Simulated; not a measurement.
CoTe2 (space group P-3m1) relaxed with several functionals (plane waves to 420 eV, scalar-relativistic PAW, no spin-orbit coupling, symmetry kept). The database cell has 22.94 Å³/atom; its temperature or method isn't stated, so the comparison with it is no error of the functional. No moments.

```
functional conventional cell V (Å³/atom) against the database cell (%) gap on mesh (eV) largest moment (μB)
PBE+D3(BJ) a = 3.739 Å, b = 3.739 Å, c = 5.343 Å, α = 90.00°, β = 90.00°, γ = 120.00°        21.57                           -6.0              0.00                 0.00
    PBEsol a = 3.730 Å, b = 3.730 Å, c = 5.376 Å, α = 90.00°, β = 90.00°, γ = 120.00°        21.59                           -5.8              0.00                 0.00
       PBE  a = 3.783 Å, b = 3.783 Å, c = 5.605 Å, α = 90.00°, β = 90.00°, γ = 120.00°        23.16                            1.0              0.00                 0.00
```

 Spin polarisation was left out, and a magnetic state may lie lower. An atom lies near a switch of its D3 coefficient C6 between reference coordination numbers, so the dispersion energy changes steeply there and can make or shift the minimum.

Cost: 3 runs of about 3.5 core-minutes in all, on AMD EPYC 9R45 (Zen 5) (shared hosts).